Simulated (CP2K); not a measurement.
The system is CuO (Tenorite).

```
Cu O
1.0
     2.90048    0.00000    0.00000
     0.88113    2.76341    0.00000
    -0.68631   -0.50152    5.05787
Cu O
2 2
Direct
  0.50000 0.00000 0.50000
  0.00000 0.50000 0.00000
  0.41840 0.58160 0.75000
  0.58160 0.41840 0.25000
```

Base run:

| Quantity | Value |
| --- | --- |
| Program | CP2K 2026.2 |
| Functional | PBEsol |
| Potentials or basis | POTENTIAL_UZH Cu GTH-PBE-q11, O GTH-PBE-q6; TZVP-MOLOPT-PBE-GTH basis |
| Density cutoff | 8163 eV |
| k mesh | 10 × 10 × 5 |
| Occupations | fermi-dirac, width 0.01 eV |
| Spin | no spin polarisation |

Its results: band gap on the k mesh none (metal or under the smearing width); pressure 1.1 GPa; largest force 0.353 eV/Å.

Problem. The run is repeated on the same cell with these changes: functional from PBEsol to PBE; occupations from fermi-dirac, width 0.01 eV to fermi-dirac, width 0.05 eV. What comes out?

Solution. Band gap on the k mesh none (metal or under the smearing width); pressure 8.9 GPa; largest force 0.250 eV/Å.

Caveats: the basis of atomic orbitals isn't converged, which shifts pressures, moduli and gaps; the run has no spin polarisation; semilocal functionals often make such compounds metallic where correlation or magnetic order opens a gap, which also shifts bond lengths; the potentials were made for another functional, which shifts forces and pressure (some runs).

Not every run made on this cell is shown here.

Wall times with 4 atoms in the input: PBEsol band structure, 3 min; PBE band structure, 3.1 min. They ran on 2 threads of Arm Neoverse V1. Launch command: `OMP_NUM_THREADS=2 cp2k.psmp -i cuo_bands.inp -o cuo_bands.out`. The times give a sense of scale, and aren't a controlled comparison. The hosts were shared, so the times are rough.
